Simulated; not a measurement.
# CaH2O2 (Portlandite): the cost of one run

Program: an electronic-structure code. Level of theory: DFT, levels as named, plane waves, PAW. These are calculated values, not measurements.

## Step 1: The structure to begin with

It takes space group P-3m1 (No. 164, trigonal). The conventional cell has a = 3.589 Å, b = 3.589 Å, c = 4.911 Å, α = 90.00°, β = 90.00°, γ = 120.00°. Ca (site symmetry -3m) is surrounded by 6 O at 2.37 Å. H (site symmetry 3m) has 1 O at 0.95 Å as nearest neighbours. Around O (site symmetry 3m) lie 1 H at 0.95 Å.

Coordinates:

```xyz
5
Lattice="3.5890 0.0000 0.0000 -1.7945 3.1082 0.0000 0.0000 0.0000 4.9110" Properties=species:S:1:pos:R:3 pbc="T T T"
Ca    0.0000    0.0000    0.0000
H     0.0000    2.0721    2.8066
H     1.7945    1.0361    2.1044
O     0.0000    2.0721    3.7613
O     1.7945    1.0361    1.1497
```

## Step 2: Relaxation with PBE

input.yaml reads:

```yaml
crystal:
  lattice:
    - [3.589, 0.0, 0.0]
    - [-1.7945, 3.10816517, 0.0]
    - [0.0, 0.0, 4.911]
  atoms:
    - { symbol: Ca, position: [0.0, 0.0, 0.0] }
    - { symbol: H, position: [0.33333333, 0.66666667, 0.5715] }
    - { symbol: H, position: [0.66666667, 0.33333333, 0.4285] }
    - { symbol: O, position: [0.33333333, 0.66666667, 0.7659] }
    - { symbol: O, position: [0.66666667, 0.33333333, 0.2341] }
  symmetry: { tolerance: 0.0003 }
hamiltonian:
  xc: pbe
  pseudopotentials: { kind: paw, paw: { folder: soft_1 } }
basis:
  ecutwfc: 420
magnetization:
  spin_polarized: false
scf:
  occupations: { method: fermi_dirac, width: 0.02 }
kpoints:
  mp_grid: { grid: [6, 6, 6], shift: [0, 0, 0] }
output:
  forces: true
  stress: true
  eigenvalues: true
relax:
  max_steps: 60
  cell: {}
```

The run is started by

```console
$ dft run input.yaml --threads 2 --pin off --max-ram 5632MiB --backend cpu --events-out ev --progress --plain --runs-dir out
```

Q: Estimate wall time and peak memory on 2 threads of Arm Neoverse V2, shared host.

About 6.4 s, with a peak of 0.33 GiB.
